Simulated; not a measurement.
Runs of the program on YSe. It takes space group Fm-3m (No. 225, cubic). The conventional cell has a = 5.703 Å, b = 5.703 Å, c = 5.703 Å, α = 90.00°, β = 90.00°, γ = 90.00°. Y (site symmetry m-3m) is surrounded by 6 Se at 2.85 Å. Se (site symmetry m-3m) has 6 Y at 2.85 Å as nearest neighbours.

```csv
share of exact exchange,gap on the mesh (eV),pressure (GPa)
0.1,none,2.5
0.5,none,(a)
0.05,none,2.7
0.15,none,(b)
0.25,none,1.6
```

Alike in all rows: task single point; level HSE06 form with a typed share of exact exchange; potentials or basis built-in PAW; no spin polarisation; cell as given; k mesh 4 × 4 × 4; cutoff (eV) 420; smearing fermi-dirac 0.05 eV; the mesh is coarse, so values aren't converged.

Problem. Estimate the missing entries.

Solution. (a) 0.4; (b) 2.2.

Caveats: all runs use coarse meshes; the PAW data sets come from PBE, with cores solved anew for the run's functional, which leaves a small shift of forces and pressure; the thresholds are loose for stress.

A k mesh can miss the band edges, and the runs leave out spin-orbit coupling on Se, Y.

A gap of «none» marks a metal or a gap under the smearing width.

Timing: 5 timed runs behind this (inputs of 2 atoms) took 5.4 to 6.5 s of wall time each (median 5.8 s), on 2 threads of Intel Xeon 6975P-C (Granite Rapids). Launch command: `dft run input.yaml --threads 2 --pin off --max-ram 5632MiB --backend cpu --events-out ev --progress --plain --runs-dir out`. The hosts were shared, and the program was a development build.
